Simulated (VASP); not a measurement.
# MgTe (P6_3/mmc) in VASP: equation of state

How stiff is MgTe in PBE, and what volume does it want? The cell is scaled to several volumes.

Program: VASP 6.6.1. These are calculated values, not measurements. Logs are shortened: lines on timing, memory, paths and dates and some standing lists are left out, and cuts for length are marked.

## Step 1: The structure

It takes space group P6_3/mmc (No. 194, hexagonal). Conventional cell: a = 4.214 Å, b = 4.214 Å, c = 6.862 Å, α = 90.00°, β = 90.00°, γ = 120.00°. Te (site symmetry -6m2) is surrounded by 6 Mg at 2.98 Å. Around Mg (site symmetry -3m) lie 6 Te at 2.98 Å.

The cell comes from a database or a generator and needn't be the stable form of this composition.

## Step 2: Equation of state, PBE, 24.80 Å³/atom (volume scaled by 0.94)

INCAR reads:

```
ALGO = Normal
EDIFF = 1E-7
ENCUT = 520
GGA = PE
ISIF = 2
ISMEAR = -1
LASPH = T
LCHARG = F
LREAL = F
LWAVE = F
NBANDS = 16
NELM = 60
PREC = Accurate
SIGMA = 0.05
```

KPOINTS reads:

```
k-points
0
Gamma
  7 7 4
```

POSCAR reads:

```
MgTe
1.0
    4.1282640761      0.0000000000      0.0000000000
   -2.0641320381      3.5751815635      0.0000000000
    0.0000000000      0.0000000000      6.7220293761
Te Mg
2 2
Direct
    0.6666666667      0.3333333333      0.7500000000
    0.3333333333      0.6666666667      0.2500000000
    0.0000000000      0.0000000000      0.0000000000
    0.0000000000      0.0000000000      0.5000000000
```

Potentials or basis: VASP PAW PBE potentials, release 64 (Te, Mg).

The run is started by

```bash
> cat potpaw_PBE.64/Te/POTCAR potpaw_PBE.64/Mg/POTCAR > POTCAR
> mpirun -np 1 vasp_std > vasp.out
```

OUTCAR:

```text
EDIFF = 1E-7
   ENCUT = 520
   GGA = PE
   ISIF = 2
   ISMEAR = -1
   LASPH = T
   LREAL = F
   NELM = 60
   PREC = Accurate

 Found     24 irreducible k-points:

 Following reciprocal coordinates:
            Coordinates               Weight
  0.000000  0.000000  0.000000      1.000000
  0.142857  0.000000  0.000000      6.000000
  0.285714  0.000000  0.000000      6.000000
  0.428571  0.000000  0.000000      6.000000
  0.142857  0.142857  0.000000      6.000000
  0.285714  0.142857  0.000000     12.000000
   k-points           NKPTS =     24   k-points in BZ     NKDIM =     24   number of bands    NBANDS=     16
   number of dos      NEDOS =    301   number of ions     NIONS =      4
   total plane-waves  NPLWV =  51200
   dimension x,y,z NGX =    32 NGY =   32 NGZ =   50
   dimension x,y,z NGXF=    64 NGYF=   64 NGZF=  100
   ions per type =               2   2
   NGX,Y,Z   is equivalent  to a cutoff of  12.89, 12.89, 12.37 a.u.
   NGXF,Y,Z  is equivalent  to a cutoff of  25.77, 25.77, 24.73 a.u.
 SYSTEM =  unknown system
   PREC   = accura    normal or accurate (medium, high low for compatibility)
   ISTART =      0    job   : 0-new  1-cont  2-samecut
   ICHARG =      2    charge: 1-file 2-atom 10-const
   ISPIN  =      1    spin polarized calculation?
   LNONCOLLINEAR =      F non collinear calculations
   LSORBIT =      F    spin-orbit coupling
   LASPH  =      T    aspherical Exc in radial PAW
   ENCUT  =  520.0 eV  38.22 Ry    6.18 a.u.   7.68  7.68 12.50*2*pi/ulx,y,z
   NELM   =     60;   NELMIN=  2; NELMDL= -5     # of ELM steps
   EDIFF  = 0.1E-06   stopping-criterion for ELM
   LREAL  =      F    real-space projection
   EDIFFG = 0.1E-05   stopping-criterion for IOM
   NSW    =      0    number of steps for IOM
   IBRION =     -1    ionic relax: 0-MD 1-quasi-New 2-CG
   NFREE  =      0    steps in history (QN), initial steepest desc. (CG)
   ISIF   =      2    stress and relaxation
   ISYM   =      2    0-nonsym 1-usesym 2-fastsym
   POTIM  = 0.5000    time-step for ionic-motion
   TEBEG  =    0.0;   TEEND  =   0.0 temperature during run
   PSTRESS=    0.0 pullay stress
   NELECT =      16.0000    total number of electrons
   NUPDOWN=      -1.0000    fix difference up-down
   EMIN   =  10.00;   EMAX   =-10.00  energy-range for DOS
   EFERMI =   0.00;   METHOD = LEGACY
   ISMEAR =    -1;   SIGMA  =   0.05  broadening in eV -4-tet -1-fermi 0-gaus
   EFERMI_NEDOS =   21; number of points for ismear=-14 and -15
   IALGO  =     38    algorithm
   IMIX   =      4    mixing-type and parameters
     AMIX     =   0.40;   BMIX     =  1.00
     AMIX_MAG =   1.60;   BMIX_MAG =  1.00
  volume/ion in A,a.u.               =      24.80       167.38
  Fermi-wavevector in a.u.,A,eV,Ry     =   0.891099  1.683934 10.803818  0.794058
  Thomas-Fermi vector in A             =   2.012876
   LORBIT       =      0    0 simple, 1 ext, 2 COOP (PROOUT), +10 PAW based schemes
   GGA     = PE    functional components
   LHFCALC =     F    Hartree Fock is set to
   AEXX    =    0.0000 exact exchange contribution
   IVDW    =     0    specifies the selected vdW correction
   LEPSILON=     F    determine dielectric tensor
   LRPA    =     F    only Hartree local field effects (RPA)
 non-spin polarized calculation
  energy-cutoff  :      520.00
  volume of cell :       99.21
 maximum number of plane-waves:      2719
 NGX is ok and might be reduce to    32
   NGX = 15   NGY = 15   NGZ = 25

 number of electron      16.0000001 magnetization

 Free energy of the ion-electron system (eV)
  ---------------------------------------------------
  ext. energy  EPLUGINS =         0.00000000
  ---------------------------------------------------
  free energy    TOTEN  =       -12.53223302 eV

  energy without entropy =      -12.53223189  energy(sigma->0) =      -12.53223246

 E-fermi :   5.6870     XC(G=0):  -9.2987

 val. band max:        5.1929738552   @ k =   0.0000   0.0000   0.0000
 cond. band min:       6.2417217371   @ k =   0.2857   0.2857   0.0000
 fundamental gap:      1.0487478819
 Fermi energy:         5.6869913032

 k-point     1 :       0.0000    0.0000    0.0000
  band No.  band energies     occupation
      1      -6.6383      2.00000
      2      -5.3591      2.00000
      3      -0.0280      2.00000
      4       4.5429      2.00000
      5       4.5429      2.00000
      6       5.0262      2.00000
[... 8 lines left out ...]
     15      11.5369      0.00000
     16      11.8795      0.00000

 k-point     2 :       0.1429    0.0000    0.0000
  band No.  band energies     occupation
      1      -6.4738      2.00000
      2      -5.2639      2.00000
      3       0.1919      2.00000
      4       3.2671      2.00000
      5       3.9500      2.00000
      6       4.1169      2.00000
[... 8 lines left out ...]
     15      11.0283      0.00000
     16      11.4812      0.00000

 k-point     3 :       0.2857    0.0000    0.0000
  band No.  band energies     occupation
      1      -6.0263      2.00000
      2      -5.0567      2.00000
      3       0.8295      2.00000
      4       1.4940      2.00000
      5       2.4657      2.00000
      6       3.5316      2.00000
[... 8 lines left out ...]
     15      12.1656      0.00000
     16      12.5261      0.00000

 k-point     4 :       0.4286    0.0000    0.0000
  band No.  band energies     occupation
      1      -5.4902      2.00000
      2      -4.9740      2.00000
      3       0.4091      2.00000
      4       1.4910      2.00000
      5       1.7563      2.00000
      6       3.1864      2.00000
[... 8 lines left out ...]
     15      13.4931      0.00000
     16      13.5385      0.00000

 k-point     5 :       0.1429    0.1429    0.0000
  band No.  band energies     occupation
      1      -6.1664      2.00000
      2      -5.1100      2.00000
      3       0.6215      2.00000
      4       2.2285      2.00000
      5       2.4446      2.00000
      6       3.9786      2.00000
[... 8 lines left out ...]
     15      12.2626      0.00000
     16      12.9316      0.00000

 k-point     6 :       0.2857    0.1429    0.0000
  band No.  band energies     occupation
      1      -5.6572      2.00000
      2      -4.9550      2.00000
      3       0.8584      2.00000
      4       1.4255      2.00000
      5       1.7487      2.00000
      6       3.0193      2.00000
[... 8 lines left out ...]
     15      12.2833      0.00000
     16      13.6572      0.00000

 [... further k-points ...]

------------------------ aborting loop because EDIFF is reached ----------------------------------------

  FORCE on cell =-STRESS in cart. coord.  units (eV):
  Direction    XX          YY          ZZ          XY          YZ          ZX
  --------------------------------------------------------------------------------------
  -------------------------------------------------------------------------------------
  Total        2.4268092      2.4268092      2.4117596     -0.0000000      0.0000000      0.0000000
  in kB       39.1904485     39.1904485     38.9474138     -0.0000000      0.0000000      0.0000000
  external PRESSURE =      39.1094369 kB  Pullay stress =       0.0000000 kB

 VOLUME and BASIS-vectors are now :
 -----------------------------------------------------------------------------
  energy-cutoff  :      520.00
  volume of cell :       99.21
      direct lattice vectors                 reciprocal lattice vectors
     4.128264076  0.000000000  0.000000000     0.242232566  0.139853037  0.000000000
    -2.064132038  3.575181564  0.000000000     0.000000000  0.279706074  0.000000000
     0.000000000  0.000000000  6.722029376     0.000000000  0.000000000  0.148764598

 POSITION                                       TOTAL-FORCE (eV/Angst)
 -----------------------------------------------------------------------------------
      2.06413      1.19173      5.04152         0.000000      0.000000      0.000000
     -0.00000      2.38345      1.68051        -0.000000      0.000000      0.000000
      0.00000      0.00000      0.00000        -0.000000     -0.000000      0.000000
      0.00000      0.00000      3.36101        -0.000000     -0.000000      0.000000
 -----------------------------------------------------------------------------------
    total drift:                               -0.000000      0.000000     -0.000000

  FREE ENERGIE OF THE ION-ELECTRON SYSTEM (eV)
  ---------------------------------------------------
  free  energy   TOTEN  =       -12.5322330229 eV

  energy  without entropy=      -12.5322318898  energy(sigma->0) =      -12.53223246
```

Run time: 25 s. Hardware: 1 thread of Intel Xeon Platinum 8488C (Sapphire Rapids), shared host; peak memory 0.22 GiB.

What came out:

```
Free energy            : -12.5322 eV
Pressure               : 3.9 GPa
Band gap on the k mesh : 1.05 eV, indirect (least direct gap 2.24 eV)
```

Caveat: spin-orbit coupling is left out, which moves the levels of the heavy elements; an odd mesh through Γ misses points on the zone boundary, where band edges often lie.

## Step 3: Equation of state, PBE, 25.33 Å³/atom (volume scaled by 0.96)

INCAR reads:

```
SYSTEM = MgTe
PREC     = Accurate       ! precision mode
ENCUT    = 520            ! plane-wave cutoff, eV
EDIFF    = 1E-7           ! SCF threshold, eV
ISMEAR   = -1             ! smearing method
SIGMA    = 0.05           ! smearing width, eV
LREAL    = .FALSE.        ! projectors in reciprocal space
LASPH    = .TRUE.         ! aspherical terms in the spheres
NELM     = 100            ! most SCF steps
ALGO     = Normal         ! electronic algorithm
ISIF     = 2              ! what is computed and relaxed
LWAVE    = .FALSE.        ! write WAVECAR
LCHARG   = .FALSE.        ! write CHGCAR
GGA      = PE             ! functional
NBANDS   = 16             ! bands
```

KPOINTS reads:

```
Automatic mesh
0
G
  7 7 4
  0 0 0
```

POSCAR reads:

```
MgTe
1.0
    4.1573373163      0.0000000000      0.0000000000
   -2.0786686581      3.6003597280      0.0000000000
    0.0000000000      0.0000000000      6.7693691709
Te Mg
2 2
Direct
    0.6666666667      0.3333333333      0.7500000000
    0.3333333333      0.6666666667      0.2500000000
    0.0000000000      0.0000000000      0.0000000000
    0.0000000000      0.0000000000      0.5000000000
```

Potentials or basis: VASP PAW PBE potentials, release 64 (Te, Mg).

The run is started by

```bash
> cat potpaw_PBE.64/Te/POTCAR potpaw_PBE.64/Mg/POTCAR > POTCAR
> mpirun -np 1 vasp_std > vasp.out
```

Wall time 27 s (1 thread of Intel Xeon Platinum 8488C (Sapphire Rapids), shared host); peak memory 0.23 GiB.

It converged, with:

| Property | Result |
| --- | --- |
| Free energy | -12.5752 eV |
| Pressure | 2.6 GPa |
| Band gap on the k mesh | 1.05 eV, indirect (least direct gap 2.10 eV) |

Caveat: spin-orbit coupling is left out, which moves the levels of the heavy elements; an odd mesh through Γ misses points on the zone boundary, where band edges often lie.

(Continued in part 2 of 2.)
